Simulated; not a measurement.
E(M) for CrB₂ (P6/mmm)

Geometry: a structure as deposited in COD; nothing is relaxed.

The runs share LDA, 13×13×11 k mesh, Fermi–Dirac smearing of 0.03 eV. PAW means the program on its default frozen-core files; LAPW is all-electron LAPW. Site moments are integrated in spheres about the atoms, whose radii differ between the methods.

Input of the first run:

```yaml
crystal:
  lattice:
    - [2.97, 0.0, 0.0]
    - [-1.485, 2.5720954492, 0.0]
    - [0.0, 0.0, 3.07]
  atoms:
    - { symbol: Cr, position: [0.0, 0.0, 0.0], spin: 3.0 }
    - { symbol: B, position: [0.3333333333, 0.6666666667, 0.5] }
    - { symbol: B, position: [0.6666666667, 0.3333333333, 0.5] }
magnetization:
  spin_polarized: true
kpoints:
  mp_grid: { grid: [13, 13, 11] }
scf:
  occupations: { method: fermi_dirac, width: 0.03 }
  lower_state_search: "off"
hamiltonian:
  xc: lda
  pseudopotentials: { kind: paw }
output:
  forces: true
  stress: true
  eigenvalues: true
  populations: true
  dos: { projected: true, de: 0.1, e_range: [-8, 5] }
  write_density: true
  write_potential: true
  elf: true
  volumetric_format: npy
```

Command: `dft run input.yaml --threads 2 --pin off --max-ram 6144MiB --backend cpu --events-out ev --progress --plain --runs-dir out`

The input for «total moment held at 0.52 μB» by PAW differs from it in these lines, output keys apart:

```diff
-    - { symbol: Cr, position: [0.0, 0.0, 0.0], spin: 3.0 }
+    - { symbol: Cr, position: [0.0, 0.0, 0.0], spin: 0.52 }
+  initial_magnetization: 0.52
+  spin_locking: { lock_magnetization: hard }
```

The input for «total moment held at 0.78 μB» by LAPW differs from it in these lines, output keys apart:

```diff
-    - { symbol: Cr, position: [0.0, 0.0, 0.0], spin: 3.0 }
+    - { symbol: Cr, position: [0.0, 0.0, 0.0], spin: 0.78 }
+  initial_magnetization: 0.78
+  spin_locking: { lock_magnetization: hard }
-  pseudopotentials: { kind: paw }
+  pseudopotentials: { kind: all_electron, lapw: { basis_error: 0.001 } }
```

The total moment M of the cell is held by giving each spin its own Fermi level. Half their difference over μB is the field that would hold M, so μB·B = dF/dM. Energies count from each method's free run. The held moment starts on the atoms that carry the free run's moments.

The free PAW run: Site moments (μB): Cr1 0.80, B2 0.00, B3 0.00. Cell moment 0.86 μB.

| M (μB/cell) | ΔF PAW (meV/cell) | ΔF LAPW (meV/cell) | B, PAW (T) | largest site moment, PAW (μB) | pressure, PAW (GPa) |
| --- | --- | --- | --- | --- | --- |
| 0.00 | +20.6 | – | – | 0.00 | -21.9 |
| 0.17 | +18.8 | – | -355 | 0.16 | -21.8 |
| 0.35 | +13.3 | – | -612 | 0.32 | -21.5 |
| 0.52 | +7.4 | – | ? | 0.48 | -21.0 |
| 0.69 | +1.7 | +1.9 | -388 | 0.64 | -20.5 |
| 0.78 | +0.4 | +0.5 | -160 | 0.72 | -20.1 |
| 0.99 | +1.4 | +1.4 | +437 | 0.92 | -19.2 |
| 1.12 | ? | – | +769 | 1.04 | -18.5 |

What belongs in the row "0.52", column "B, PAW (T)"?

-597.

What belongs in the row "1.12", column "ΔF PAW (meV/cell)"?

+6.1.

Against an unpolarised PAW run, spin polarisation gains 6.9 meV per atom; the pressure goes from -21.9 to -19.8 GPa, the usual magnetovolume effect: the magnetic state wants the larger volume.

Fit ΔF = E₀ + a₂M² + a₄M⁴ to the PAW points up to M = 1.12 μB, leaving out M = 0.52. What does the fit give, and how well does it predict the point left out?

E₀ = +20.1 meV, a₂ = -53.27 meV/μB², a₄ = +33.966 meV/μB⁴, with a worst miss of 1.0 meV. At M = 0.52 it gives +8.1 meV against the computed +7.4. Since a₂ < 0 the minimum lies at M₀ = √(−a₂/2a₄) = 0.89 μB, against 0.86 μB from the free run.

Check μB·B = dF/dM between M = 0.35 and 0.52 μB with the PAW numbers.

ΔF/ΔM = -5.9 meV / 0.17 = -34.6 meV per μB, which is -598 T with μB = 0.05788 meV/T. The mean of the two holding fields is -604 T. The slope equals the mean of B over the step, so the two agree where B(M) is nearly straight between its ends, and here they lie within a tenth of each other.

Separate runs put a uniform field on the spins (g = 2):

```csv
field (T),M PAW (μB/cell),M LAPW (μB/cell)
300,0.956,0.955
600,1.041,–
```

The rows needn't lie on one branch: at M = 0 the run is unmagnetised, so slopes across such rows needn't follow B.

The PAW files were made with PBE; the program remakes their cores once for the run's functional and then keeps them frozen. The runs typed with the search for lower states off end where their start leads. These are results for the start and cell typed. The real compound can order otherwise, in a larger cell, or not at all, since semilocal functionals without spin fluctuations often overstate magnetism; near a collapse of the moment, mesh and smearing move it by tens of per cent.

Run times: 17 timed runs behind this (inputs of 3 atoms) took 2 to 29 s of wall time each (median 5.6 s), on 2 threads of Arm Neoverse V1. The hosts were shared with other jobs. The program was a development build.
